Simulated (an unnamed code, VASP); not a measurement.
## CdTe in VASP and in the unnamed code

INCAR

```
SYSTEM = CdTe
PREC = Accurate
ENCUT = 520
EDIFF = 1E-7
ISMEAR = -1
SIGMA = 0.05
LREAL = .FALSE.
LASPH = .TRUE.
NELM = 80
ALGO = Normal
ISIF = 2
LWAVE = .FALSE.
LCHARG = .FALSE.
GGA = PE
NBANDS = 26
```

The input KPOINTS:

```
regular mesh
0
G
  7 7 4
  0 0 0
```

Contents of POSCAR:

```
CdTe
1.0
    4.6942381877      0.0000000000      0.0000000000
   -2.3471190938      4.0653295219      0.0000000000
    0.0000000000      0.0000000000      7.7024756551
Te Cd
2 2
Direct
    0.6666666667      0.3333333333      0.8746354400
    0.3333333333      0.6666666667      0.3746354400
    0.6666666667      0.3333333333      0.5003645600
    0.3333333333      0.6666666667      0.0003645600
```

Contents of input.yaml:

```yaml
crystal:
  lattice:
    - [4.6942381877, 0.0, 0.0]
    - [-2.3471190938, 4.0653295219, 0.0]
    - [0.0, 0.0, 7.7024756551]
  atoms:
    - { symbol: Te, position: [0.6666666667, 0.3333333333, 0.87463544] }
    - { symbol: Te, position: [0.3333333333, 0.6666666667, 0.37463544] }
    - { symbol: Cd, position: [0.6666666667, 0.3333333333, 0.50036456] }
    - { symbol: Cd, position: [0.3333333333, 0.6666666667, 0.00036456] }
hamiltonian:
  xc: pbe
  pseudopotentials: { kind: paw }
kpoints:
  mp_grid: { grid: [7, 7, 4] }
scf:
  occupations: { method: fermi_dirac, width: 0.05 }
output:
  forces: true
  stress: true
  eigenvalues: true
  write_density: true
  write_potential: true
  elf: true
  volumetric_format: npy
```

Change from the starting cell: volume scaled by 1.04.

Alike in both runs: task single point; functional PBE; k mesh 7 × 7 × 4; occupations fermi-dirac, width 0.05 eV; no spin polarisation.

|  | VASP | unnamed code |
| --- | --- | --- |
| version | VASP 6.6.1 | unnamed code |
| potentials or method | VASP PAW PBE potentials, release 64 (Te, Cd) | unnamed-code PAW |
| plane-wave cutoff (eV) | 520 | 420 |
| valence electrons in the cell | 36 | 72 |

|  | VASP | unnamed code | unnamed code less VASP |
| --- | --- | --- | --- |
| gap on the k mesh at the Fermi level (eV) | 0.57 | 0.57 | +0.003 |
| least direct gap on the mesh (eV) | 0.57 | 0.57 | +0.003 |
| pressure (GPa) | -0.4 | -0.4 | -0.09 |
| rms of the force components (eV/Å) | 0.003 | 0.003 | +0.0003 |

Atom by atom the forces differ by 0.000 eV/Å (rms over components). The functional is the same, so the differences come from potentials, cutoffs and numerics. The two sets of potentials don't hold the same shells in valence.

Caveats: spin-orbit coupling is left out, which moves the levels of the heavy elements; odd divisions of the mesh miss points on the zone boundary, where band edges often lie, so the gap on the mesh can be too wide (unnamed code).

How long it took:

|  | VASP | unnamed code |
| --- | --- | --- |
| wall time | not given | 9.4 s |
| run on | 1 core | 2 threads |
| processor | Intel Xeon Platinum 8488C (Sapphire Rapids) | Arm Neoverse V1 |
| launch command | `mpirun -np 1 vasp_std > vasp.out` | `dft run input.yaml --threads 2 --pin off --max-ram 5120MiB --backend cpu --events-out ev --progress --plain --runs-dir out` |

Each time is that of a single run on a shared host, so it is rough. A run may also have computed things that aren't shown. The unnamed code was a development build.
